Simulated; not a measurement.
SiO2 (Cristobalite):

```
Si O
1.0
     4.98200    0.00000    0.00000
     0.00000    4.98200    0.00000
     0.00000    0.00000    6.96300
Si O
4 8
Direct
  0.79897 0.20103 0.75000
  0.70103 0.70103 0.50000
  0.20103 0.79897 0.25000
  0.29897 0.29897 0.00000
  0.10347 0.23989 0.82187
  0.26011 0.60347 0.07187
  0.89653 0.76011 0.32187
  0.73989 0.39653 0.57187
  0.60347 0.26011 0.92813
  0.76011 0.89653 0.67813
  0.39653 0.73989 0.42813
  0.23989 0.10347 0.17813
```

Below is the output of the program for this cell. Logs are shortened: lines on timing, memory, paths and dates and some standing lists are left out, and cuts for length are marked.

```text
Warning: RAYON_NUM_THREADS=4 ignored (pool sized by the plan → 4); use --threads N
Engine: dft, aarch64-unknown-linux-gnu
Pseudopotentials: kind: paw
Pseudopotential: Si, paw, valence charge 4, recommended cutoff 420 eV (normal), Si.paw
Pseudopotential: O, paw, valence charge 6, recommended cutoff 420 eV (normal), O.paw
Functional definition: SPW92
  exchange = slater_x
  correlation = pw_c
Crystal: 12 atoms, lattice volume = 172.824 Å³
Basis set: ecut = 420 eV, 3387 PW (Γ)
Bands: 44, of which v1, the nominal top of the filled ones, is band 32 counted from 1 (31 counted from 0)
Symmetry: 8 space group operations
Space group: P41212 (ITA 92), of the structure as read, at distance tolerance 5.6e-5 Å
k-points: 30 of 144 (time reversal used)
Non-local potential: Si, projectors of the file, l = 0: 2, l = 1: 2, l = 2: 2
Non-local potential: O, projectors of the file, l = 0: 2, l = 1: 2, l = 2: 1
PAW form: soft (Blöchl's): semilocal exchange-correlation on the pseudo side does not see the compensation charge
[... 165 lines left out ...]
--- Stress (GPa, compression-positive) ---
       -0.013781       0.000000       0.000000
        0.000000      -0.013781      -0.000000
        0.000000      -0.000000      -0.040146
  P = ⅓ Tr σ = -0.0226 GPa (-0.226 kbar)
--- Band table (eV; the first three rows and the last of 30) ---
  k-point 0: bands = ["-18.0262", "-17.0797", "-17.0797", "-15.8538", "-15.7999", "-15.7936", "-15.7842", "-15.7842", "-8.2729", "-6.1485", "-6.1485", "-4.6232", "-4.4853", "-4.4853", "-3.9711", "-3.8073", "-1.8170", "-1.7922", "-1.7922", "-1.2010", "-1.0632", "-0.7869", "-0.5584", "-0.5229", "-0.5229", "-0.0827", "-0.0827", "-0.0561", "0.5477", "0.9200", "0.9200", "1.2387", "6.7887", "9.8636", "9.8636", "10.3896", "10.3896", "10.6973", "11.1923", "12.0569", "12.2218", "12.2218", "12.5222", "12.7022"]
  k-point 1: bands = ["-17.9598", "-17.4632", "-16.6588", "-15.9650", "-15.7971", "-15.7927", "-15.7865", "-15.7856", "-8.0924", "-6.9061", "-5.4655", "-4.7071", "-4.4621", "-4.3690", "-4.0834", "-3.9117", "-1.7563", "-1.7506", "-1.6620", "-1.1514", "-0.9979", "-0.7660", "-0.7149", "-0.6270", "-0.5627", "-0.4400", "0.0714", "0.3573", "0.5895", "0.7091", "0.8981", "1.1231", "7.1477", "9.1729", "10.0696", "10.4628", "10.7082", "10.8107", "10.9732", "12.0033", "12.0393", "12.3443", "12.3573", "12.4527"]
  k-point 2: bands = ["-17.7663", "-17.7663", "-16.2606", "-16.2606", "-15.7909", "-15.7909", "-15.7900", "-15.7900", "-7.5991", "-7.5991", "-4.9749", "-4.9749", "-4.3029", "-4.3029", "-4.1482", "-4.1482", "-1.6992", "-1.6992", "-1.3400", "-1.3400", "-0.8638", "-0.8638", "-0.6772", "-0.6772", "-0.6641", "-0.6641", "0.3634", "0.3634", "0.6825", "0.6825", "0.8443", "0.8443", "8.0622", "8.0622", "10.4379", "10.4379", "10.7943", "10.7943", "11.5237", "11.5237", "11.7769", "11.7769", "12.5743", "12.5743"]
  k-point 29: bands = ["-17.0383", "-17.0383", "-17.0383", "-17.0383", "-15.8734", "-15.8734", "-15.8734", "-15.8734", "-6.1819", "-6.1819", "-6.1819", "-6.1819", "-3.8354", "-3.8354", "-3.8354", "-3.8354", "-1.8222", "-1.8222", "-1.8222", "-1.8222", "-1.0575", "-1.0575", "-1.0575", "-1.0575", "-0.1208", "-0.1208", "-0.1208", "-0.1208", "0.6306", "0.6306", "0.6306", "0.6306", "10.2830", "10.2830", "10.2830", "10.2830", "10.8916", "10.8916", "10.8916", "10.8916", "11.4299", "11.4299", "11.4299", "11.4299"]
--- Relaxed structure (8 steps of the walk, 8 accepted, 3 SCFs on fresh bases) ---
  F+E_penalty+E_count = -6890.74277958 eV   max|allowed force component| = 1.811e-3 eV/Å   (the final SCF, on the basis selected at the relaxed cell)
  cell:  # Å, volume = 168.1814 Å³
    - [4.945871876006533, -2.4761908530870884e-33, 2.744232963009308e-18]
    - [-2.4761908530870884e-33, 4.945871876006533, 2.282139565682896e-33]
    - [3.8354263591798094e-18, 3.1895972010235675e-33, 6.8753080053886215]
  atoms:
    - { symbol: Si, position: [0.8041082762723103, 0.1958917237276894, 0.75] }
    - { symbol: Si, position: [0.6958917237276893, 0.6958917237276893, 0.5] }
    - { symbol: Si, position: [0.1958917237276894, 0.8041082762723103, 0.25] }
    - { symbol: Si, position: [0.3041082762723105, 0.3041082762723105, -1.510351578320909e-20] }
    - { symbol: O, position: [0.11280443910210623, 0.2374274696728872, 0.816932755371666] }
    - { symbol: O, position: [0.2625725303271127, 0.612804439102106, 0.0669327553716661] }
    - { symbol: O, position: [0.8871955608978938, 0.7625725303271125, 0.3169327553716661] }
    - { symbol: O, position: [0.7374274696728872, 0.3871955608978937, 0.5669327553716662] }
    - { symbol: O, position: [0.612804439102106, 0.2625725303271127, 0.9330672446283341] }
    - { symbol: O, position: [0.7625725303271125, 0.8871955608978938, 0.6830672446283341] }
    - { symbol: O, position: [0.3871955608978937, 0.7374274696728872, 0.43306724462833396] }
    - { symbol: O, position: [0.2374274696728872, 0.11280443910210623, 0.18306724462833399] }
```

Problem. Write the input and the command behind it.

Solution. Relaxation of cell and atoms with LDA, no spin polarisation. The files as run (others can give the same):

input.yaml
```yaml
crystal:
  lattice:
    - [4.982, 0.0, 0.0]
    - [0.0, 4.982, 0.0]
    - [0.0, 0.0, 6.963]
  atoms:
    - { symbol: Si, position: [0.79897, 0.20103, 0.75] }
    - { symbol: Si, position: [0.70103, 0.70103, 0.5] }
    - { symbol: Si, position: [0.20103, 0.79897, 0.25] }
    - { symbol: Si, position: [0.29897, 0.29897, 0.0] }
    - { symbol: O, position: [0.10347, 0.23989, 0.82187] }
    - { symbol: O, position: [0.26011, 0.60347, 0.07187] }
    - { symbol: O, position: [0.89653, 0.76011, 0.32187] }
    - { symbol: O, position: [0.73989, 0.39653, 0.57187] }
    - { symbol: O, position: [0.60347, 0.26011, 0.92813] }
    - { symbol: O, position: [0.76011, 0.89653, 0.67813] }
    - { symbol: O, position: [0.39653, 0.73989, 0.42813] }
    - { symbol: O, position: [0.23989, 0.10347, 0.17813] }
hamiltonian:
  xc: lda
  pseudopotentials: { kind: paw }
kpoints:
  mp_grid: { grid: [6, 6, 4] }
scf:
  occupations: { method: fermi_dirac, width: 0.05 }
output:
  forces: true
  stress: true
  eigenvalues: true
relax:
  f_tol: 0.01
  max_steps: 40
  cell: { stress_tol: 0.05 }
```

Potentials or basis: built-in PAW.
The run is started by
```bash
$ dft run input.yaml --threads 4 --pin off --max-ram 11264MiB --backend cpu --events-out ev --progress --plain --runs-dir out
```

Caveat: the plane-wave basis is chosen anew once the cell has moved, so the energies of steps on either side of that aren't comparable; the pressure holds a Pulay correction of +0.8 GPa for the finite cutoff; the PAW data sets come from PBE, with cores solved anew for the run's functional, which leaves a small shift of forces and pressure.

Cost: the LDA cell relaxation behind this (12 atoms in its input) took 71 s (wall time) on 4 threads of Arm Neoverse V1, with a peak memory of 0.53 GiB. The host was shared, so the time is rough. The program was a development build.
